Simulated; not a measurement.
Crystal: YbAl3.

```
Yb Al
1.0
     4.29210    0.00000    0.00000
     0.00000    4.29210    0.00000
     0.00000    0.00000    4.29210
Yb Al
1 3
Direct
  0.00000 0.00000 0.00000
  0.50000 0.00000 0.50000
  0.50000 0.50000 0.00000
  0.00000 0.50000 0.50000
```

The cell comes from a database or a generator and needn't be the stable form of this composition.

Program: an electronic-structure code. Alike in all runs: spin collinear, ferromagnetic start; cell as given; smearing fermi-dirac 0.05 eV; basis error allowed 0.002 eV/atom.

Problem. Order these runs on this cell by their pressure, lowest first.
A. level PBEsol+U; potentials or basis all-electron LAPW, scalar-relativistic; U Yb f U = 8 eV; k mesh 6 × 6 × 6; cutoff (eV) 193; mesh quality not flagged
B. level PBEsol; potentials or basis all-electron LAPW, non-relativistic; k mesh 6 × 6 × 6; cutoff (eV) 156; mesh quality not flagged
C. level PBEsol; potentials or basis all-electron LAPW, scalar-relativistic; k mesh 4 × 4 × 4; cutoff (eV) 193; mesh quality coarse
D. level LDA; potentials or basis all-electron LAPW, scalar-relativistic; k mesh 6 × 6 × 6; cutoff (eV) 194; mesh quality not flagged

Solution. D (-7.0 GPa), C (-5.2 GPa), A (-3.2 GPa), B (-0.3 GPa).

Caveats: some runs use coarse meshes; an open f shell can end in a state above the lowest; the k mesh is thin for a metal, which can move the energy by tens of meV per atom (some runs); the magnetic state may not be the lowest (some runs); U is the effective U less J, on atomic orbitals that reach past the spheres (some runs); relativity is left out, which matters for the heavier elements (some runs).

Not every run made on this cell is shown here.

Timing: 4 timed runs behind this (inputs of 4 atoms) took 7.4 s to 1.7 min of wall time each, on 4 threads of various AMD EPYC, Arm Neoverse and Intel Xeon processors. For example: PBEsol band structure (2 runs), 7.4 to 12 s each; LDA band structure, 12 s. Launch command: `dft run input.yaml --threads 4 --pin off --max-ram 12288MiB --backend cpu --events-out ev --progress --plain --runs-dir out`. The times give a sense of scale, and aren't a controlled comparison. The hosts were shared, and the program was a development build.
